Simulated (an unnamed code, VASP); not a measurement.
**Cu3SbS4 in VASP and in the unnamed code**

```
Sb Cu S
1.0
    -2.69555    2.69555    5.38165
     2.69555   -2.69555    5.38165
     2.69555    2.69555   -5.38165
Sb Cu S
1 3 4
Direct
  0.00000 0.00000 0.00000
  0.50000 0.50000 0.00000
  0.75000 0.25000 0.50000
  0.25000 0.75000 0.50000
  0.87469 0.38315 0.00000
  0.12531 0.12531 0.50846
  0.38315 0.87469 0.00000
  0.61685 0.61685 0.49154
```

Alike in both runs: task relaxation of cell and atoms; functional LDA; k mesh 5 × 5 × 5; occupations fermi-dirac, width 0.05 eV; no spin polarisation.

|  | VASP | unnamed code |
| --- | --- | --- |
| version | VASP 6.6.1 | unnamed code |
| potentials or method | VASP PAW LDA potentials, release 64 (Sb, Cu, S) | unnamed-code PAW |
| plane-wave cutoff (eV) | 600 | 420 |
| valence electrons in the cell | 62 | 96 |

VASP gave:

| Property | Result |
| --- | --- |
| gap on the k mesh at the Fermi level, each at its own relaxed structure (eV) | none |
| relaxed volume (Å³/atom) | 18.43 |
| relaxed cell length with the largest relative difference (Å) | 6.464 |
| energy change over the relaxation (meV/atom) | -40 |

Q: What did the unnamed code give for the same quantities?

A: gap on the k mesh at the Fermi level, each at its own relaxed structure (eV): none; relaxed volume (Å³/atom): 18.38; relaxed cell length with the largest relative difference (Å): 6.457; energy change over the relaxation (meV/atom): -43.

A gap of «none» marks a metal or a gap that the smearing closes. The two sets of potentials don't hold the same shells in valence.

Caveats: the run has no spin polarisation; the plane-wave basis is chosen anew once the cell has moved, so the energies of steps on either side of that aren't comparable (unnamed code); the PAW data sets come from PBE, with cores solved anew for the run's functional, which leaves a small shift of forces and pressure (unnamed code). With open d or f shells a metallic result of LDA can be an artefact of self-interaction; +U or a hybrid may open a gap. Spin-orbit coupling is left out, which matters for the levels of Sb.

Cost of the runs:

|  | VASP | unnamed code |
| --- | --- | --- |
| wall time | not given | 29 s |
| run on | 1 core | 4 threads |
| processor | AMD EPYC 9R45 (Zen 5) | Arm Neoverse V2 |
| launch command | `mpirun -np 1 vasp_std > vasp.out` | `dft run input.yaml --threads 4 --pin off --max-ram 11264MiB --backend cpu --events-out ev --progress --plain --runs-dir out` |

Each time is that of a single run on a shared host, so it is rough. The unnamed code's time covers its whole relaxation, of 6 steps. The unnamed code was a development build. These times show the scale of the cost.
